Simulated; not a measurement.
Runs of the program on I. The structure is orthorhombic, space group Cmce (No. 64). The conventional cell has a = 7.270 Å, b = 4.790 Å, c = 9.793 Å, α = 90.00°, β = 90.00°, γ = 90.00°. Around I (site symmetry m) lie 1 I at 2.68 Å.

| task | level | cell | k mesh | smearing | atoms under strain | gap on the mesh (eV) | pressure (GPa) | relaxed volume (Å³/atom) |
| --- | --- | --- | --- | --- | --- | --- | --- | --- |
| elastic constants | LDA | as given | 5 × 5 × 3 | fixed | relaxed | 0.98 | -2.1 | - |
| phonons | LDA | as given | 5 × 5 × 3 | fixed | - | (c) | - | - |
| relaxation of cell and atoms | PBEsol+D4 | relaxed | 7 × 7 × 3 | fermi-dirac 0.05 eV | - | 0.74 | 0.0 | 36.79 |
| Born charges and dielectric tensor | LDA | as given | 7 × 7 × 3 | fixed | - | (b) | - | - |
| relaxation of cell and atoms | PBEsol+D3(BJ) | relaxed | 7 × 7 × 3 | fermi-dirac 0.05 eV | - | (a) | 0.0 | 35.70 |

Alike in all rows: potentials or basis built-in PAW; no spin polarisation; cutoff (eV) 420.

Task: Fill in the values left out.

Result: (a) 0.69; (b) 1.23; (c) 1.24.

Caveats: odd divisions of the mesh miss points on the zone boundary, where band edges often lie, so the gap on the mesh can be too wide; spin-orbit coupling is left out, which moves the levels of the heavy elements; the PAW data sets come from PBE, with cores solved anew for the run's functional, which leaves a small shift of forces and pressure; the plane-wave basis is chosen anew once the cell has moved, so the energies of steps on either side of that aren't comparable (some runs); some modes are imaginary (some runs); the volume moved by -14 % from the deposited cell, more than functionals usually miss (some runs); the volume moved by over 15 % (some runs).

A k mesh can miss the band edges, and the runs leave out spin-orbit coupling on I.

Runs at the PBE level aren't shown here.

Run times: 5 timed runs behind this took 29 to 97 s of wall time each (median 64 s), on 2 threads of AMD EPYC 9R45 (Zen 5) or Intel Xeon Platinum 8488C (Sapphire Rapids). Of these: PBEsol+D4 cell relaxation (4 atoms), 29 s; PBEsol+D3(BJ) cell relaxation (4 atoms), 30 s; LDA elastic-constant run (4 atoms), 64 s; LDA phonon run, 97 s. Launch command: `dft run input.yaml --threads 2 --pin off --max-ram 5632MiB --backend cpu --events-out ev --progress --plain --runs-dir out`. Each time covers all that its run computed. The hosts were shared, and the program was a development build.
